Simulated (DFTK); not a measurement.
Crystal: LiO.

```
O Li
1.0
     2.53812    0.00000    0.00000
     0.00000    2.53812    0.00000
     0.00000    0.00000    2.53812
O Li
1 1
Direct
  0.00000 0.00000 0.00000
  0.50000 0.50000 0.50000
```

The cell comes from a database or a generator and needn't be the stable form of this composition.

```yaml
Program: DFTK 0.8.2
Task: single point
Functional: PBE
Potentials_or_basis: dojo.nc.sr.pbe.v0_4_1.standard.upf (PBE)
Cutoff: 1143 eV
k_mesh: 10 × 10 × 10
Occupations: fermi-dirac, width 0.05 eV
Spin: no spin polarisation
```

On this cell: pressure -4.5 GPa; largest force zero by symmetry; band gap on the k mesh none (metal or under the smearing width).

The same run follows on a disturbed copy (atoms moved at random, drawn with an rms of 0.05 Å):

```
O Li
1.0
     2.53812    0.00000    0.00000
     0.00000    2.53812    0.00000
     0.00000    0.00000    2.53812
O Li
1 1
Direct
  0.99452 0.00908 0.99971
  0.48069 0.49336 0.50231
```

What changes?

The energy (extrapolated to zero smearing) moves by +0.8 meV/atom; pressure -4.4 GPa; largest force 0.062 eV/Å; band gap on the k mesh none (metal or under the smearing width).

Forces on the atoms (eV/Å):
```
O   -0.040 -0.047  0.008
Li   0.041  0.046 -0.008
```

Stress tensor (GPa, compression positive):
```
-4.39  0.10 -0.02
 0.10 -4.41 -0.02
-0.02 -0.02 -4.33
```

Caveats: an odd number of electrons without spin polarisation forces a metal; a magnetic or distorted state may lie lower.

Of two timed runs behind this (PBE single point; inputs of 2 atoms), the shorter needed 61 s of wall time and the longer 10 min, on one thread of Intel Xeon 6975P-C (Granite Rapids). Launch command: `julia --threads=1 run.jl`. The hosts were shared, so the times are rough.
